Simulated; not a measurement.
SnS: equation of state with LDA

SnS:

```
Sn S
1.0
     2.07400   -5.74000    0.00000
     2.07400    5.74000    0.00000
     0.00000    0.00000    4.17700
Sn S
2 2
Cartesian
  2.0740 4.3624 3.1327
  2.0740 -4.3624 1.0442
  2.0740 1.7335 3.1327
  2.0740 -1.7335 1.0442
```

Measurements of this composition are mostly on another form, of space group No. 62.

- Program: an electronic-structure code
- Task: equation of state
- Functional: LDA
- Potentials or basis: built-in PAW
- Cutoff: 420 eV
- Density cutoff: 1680 eV
- k mesh: 7 × 7 × 7
- Occupations: fermi-dirac, width 0.05 eV
- Spin: no spin polarisation

| Quantity | Value |
| --- | --- |
| Equilibrium volume | 22.44 Å³/atom (rough: see the caveat) |
| Bulk modulus at fixed shape and positions | 70 GPa (rough) |

Energy against volume, from the lowest point:
```csv
volume (Å³/atom),energy (meV/atom)
23.371,0.00
23.869,9.95
24.366,23.33
24.863,39.74
25.360,58.86
25.858,80.37
26.355,104.01
```

All runs of the series together: 38 s on 2 threads of Intel(R) Xeon(R) Platinum 8488C (Sapphire Rapids), on a shared host.

Caveat: the minimum lies near or beyond the end of the volumes run; the cell was scaled at fixed shape and fractional positions, which overstates the stiffness of a crystal with free parameters, most of all of layers and chains; the cell was measured hot, at 905 K.
